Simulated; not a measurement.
# Structure search for B₃Ru₂

All numbers below come from DFT PBE, scalar-relativistic, plane waves, PAW. All cells share a 420 eV cutoff and Γ-centred k meshes spaced at most about 0.3 Å⁻¹ (about 0.25 or finer for metals, 2π included). No spin polarisation.

Formation energies are uncorrected and refer to the elements' standard structures at the same level.

These are static total energies at zero pressure. Only the structures computed here compete, so a lower one can exist.

Invented guesses and database cells were relaxed alike, and ends that match in structure were merged. ΔE counts from the first row. Coordination counts B atoms around Ru (those within 1.25 times the shortest such distance or 1.15 times the sum of covalent radii; a plus sign parts nearer from farther groups). The ends were matched against large subsets of the Crystallography Open Database and the Materials Project, so a missing match doesn't prove that a structure is unreported.

```
#                     reached from  type and space group  atoms  Å³/atom  coordination  ΔE (meV/atom)  gap on mesh (eV)  in databases                                                checks
1       a cell as deposited in COD    P6_3/mmc (No. 194)     10      9.5          Ru 7              0              0.00           COD  no imaginary mode at Γ (other wave vectors untested)
2  A-type sesquioxide type (P-3m1)       P-3m1 (No. 164)      5      9.6          Ru 7            219              0.00      no match                                                     -
3          tetradymite type (R-3m)        R-3m (No. 166)      5      9.3        Ru 6+3            322              0.00      no match                                                     -
4                      random cell      I4/mmm (No. 139)      5      9.6        Ru 2+4            668              0.00      no match                                                     -
5                      random cell         Fmmm (No. 69)      5     11.1          Ru 6            683              0.00      no match                                                     -
6                      random cell         Cmmm (No. 65)      5     11.5        Ru 2+2            961              0.00      no match                                                     -
7               Mg3P2 type (Pn-3m)       Pn-3m (No. 224)     10     11.5          Ru 6           1001              0.00      no match                                                     -
```

The lowest: Space group P6_3/mmc (No. 194), hexagonal, a = 2.919 Å, c = 12.816 Å. B on a site of symmetry 3m has 3 B at 1.86 Å and 4 Ru at 2.18–2.19 Å; B on a site of symmetry -6m2 has 6 Ru at 2.20 Å; Ru has 7 B at 2.18–2.20 Å. Its energy over the elements is −0.33 eV/atom. It is a structure that the Crystallography Open Database (COD) lists.

Space group P6_3/mmc (No. 194). a = 2.919 Å, b = 2.919 Å, c = 12.816 Å, α = 90.00°, β = 90.00°, γ = 120.00°
```json
{"atom": "B", "site": "4f", "symmetry": "3m.", "x": "0.3333", "y": "0.6667", "z": "0.9695"}
{"atom": "B", "site": "2d", "symmetry": "-6m2", "x": "0.3333", "y": "0.6667", "z": "0.7500"}
{"atom": "Ru", "site": "4f", "symmetry": "3m.", "x": "0.3333", "y": "0.6667", "z": "0.1399"}
```

The second: Space group P-3m1 (No. 164), trigonal, a = 2.949 Å, c = 6.363 Å. B on a site of symmetry -3m has 6 Ru at 2.20 Å; B on a site of symmetry 3m is surrounded by 3 B at 1.84 Å and 4 Ru at 2.15–2.23 Å; around Ru lie 7 B at 2.15–2.23 Å. Counting B atoms around Ru, the first and the second both have Ru 7. The first and the second both hold B–B nets. Cells relaxed within their symmetry can be saddle points. Some types were kept out of the candidates beforehand, so the set may lack a known form.
